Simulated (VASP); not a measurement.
Crystal: LaSi3Ru.

```
CELL_PARAMETERS angstrom
-2.13273 2.13273 4.98223
2.13273 -2.13273 4.98223
2.13273 2.13273 -4.98223
ATOMIC_POSITIONS crystal
La 0.99929 0.99929 0.00000
Si 0.41773 0.41773 0.00000
Si 0.26066 0.76066 0.50000
Si 0.76066 0.26066 0.50000
Ru 0.65565 0.65565 0.00000
```

The cell is a database's computed one.

* Program: VASP 6.6.1
* Task: relaxation of cell and atoms
* Functional: RPBE
* Potentials or basis: VASP PAW PBE potentials, release 64 (La, Si, Ru_pv)
* Cutoff: 600 eV
* k mesh: 12 × 12 × 12
* Occupations: methfessel-paxton, width 0.1 eV
* Spin: no spin polarisation

At the start: pressure 2.7 GPa; volume 18.13 Å³/atom.

**Question.** Where does the relaxation end?

**Answer.** Over 8 steps the energy falls by 3.3 meV/atom and the volume is 18.50 Å³/atom (+2.1 %); space group I4mm (No. 107, to 0.05 Å).

Step by step:
```csv
step,energy change (eV),largest force (eV/Å),pressure (GPa),volume (Å³)
1,0.0000,0.1312,2.70,90.65
2,0.0031,0.1592,-2.72,94.71
3,-0.0164,0.0330,-0.01,92.56
4,-0.0164,0.0320,0.04,92.52
5,-0.0165,0.0227,0.04,92.51
6,-0.0165,0.0152,0.05,92.50
7,-0.0165,0.0103,0.05,92.50
8,-0.0165,0.0081,0.05,92.51
```

Final structure:
```
La Si Ru
1.0
    -2.14614    2.14614    5.02108
     2.14614   -2.14614    5.02108
     2.14614    2.14614   -5.02108
La Si Ru
1 3 1
Direct
  0.99900 0.99900 0.00000
  0.41740 0.41740 0.00000
  0.26108 0.76108 0.50000
  0.76108 0.26108 0.50000
  0.65545 0.65545 0.00000
```

Caveat: the PAW data sets were made with another functional, which shifts forces and pressure a little.

Run time: the RPBE cell relaxation behind this (5 atoms in its input) needed 25 min of wall time on 2 MPI ranks of Intel Xeon Platinum 8488C (Sapphire Rapids). Launch command: `mpirun -np 2 vasp_std > vasp.out`. The host was shared, so the time is rough.
